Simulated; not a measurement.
Runs of the program on In2Au. Symmetry: Fm-3m, No. 225, cubic system. Conventional cell: a = 6.502 Å, b = 6.502 Å, c = 6.502 Å, α = 90.00°, β = 90.00°, γ = 90.00°. Au (site symmetry m-3m) is surrounded by 8 In at 2.82 Å. In (site symmetry -43m) has 4 Au at 2.82 Å as nearest neighbours.

```tsv
task	level	spin	cell	cutoff (eV)	target pressure (GPa)	points for each segment of the path	gap on the mesh (eV)	pressure (GPa)	V0 of scaled cells (Å³/atom)	B0 (GPa)
relaxation of cell and atoms	PBEsol	off	relaxed to 10 GPa	420	10	-	none	10.0	-	-
relaxation of cell and atoms	PBEsol	off	relaxed to 30 GPa	420	30	-	none	30.0	-	-
equation of state	r2SCAN	off	as given	500	-	-	-	-	23.74	62
relaxation of cell and atoms	PBEsol	off	relaxed to 2 GPa	420	2	-	none	2.0	-	-
band structure	PBEsol	SOC, no magnetisation	as given	420	-	14	none	(a)	-	-
equation of state	LDA	off	as given	420	-	-	-	-	22.64	(b)
relaxation of cell and atoms	PBEsol	off	relaxed to 5 GPa	420	5	-	none	5.0	-	-
relaxation of cell and atoms	PBEsol	off	relaxed	420	0	-	none	0.0	-	-
```

Alike in all rows: potentials or basis built-in PAW; k mesh 7 × 7 × 7; smearing fermi-dirac 0.05 eV.

Question: Fill in the values left out.

Answer: (a) 0.8; (b) 70.

Caveats: the PAW data sets come from PBE, with cores solved anew for the run's functional, which leaves a small shift of forces and pressure (some runs); the plane-wave basis is chosen anew once the cell has moved, so the energies of steps on either side of that aren't comparable (some runs); the volume moved by over 15 % (some runs); the PAW data sets were made with another functional, which shifts forces and pressure a little (some runs).

A k mesh can miss the band edges, and rows without SOC leave out spin-orbit coupling on Au, In.

A gap of «none» marks a metal or a gap under the smearing width.

Wall time of the runs with 3 atoms in the input: PBEsol cell relaxation (5 runs), 6.2 to 11 s each on 2 threads; LDA equation of state, 13 s on one thread; r2SCAN equation of state, 27 s on one thread; PBEsol band structure with spin-orbit coupling, 57 s on 2 threads. They ran on Arm Neoverse V1 or Intel Xeon at 2.3 GHz. Launch command of the longest: `dft run input.yaml --threads 2 --pin off --max-ram 5632MiB --backend cpu --events-out ev --progress --plain --runs-dir out`. This isn't a like-for-like benchmark. The hosts were shared, and the program was a development build.
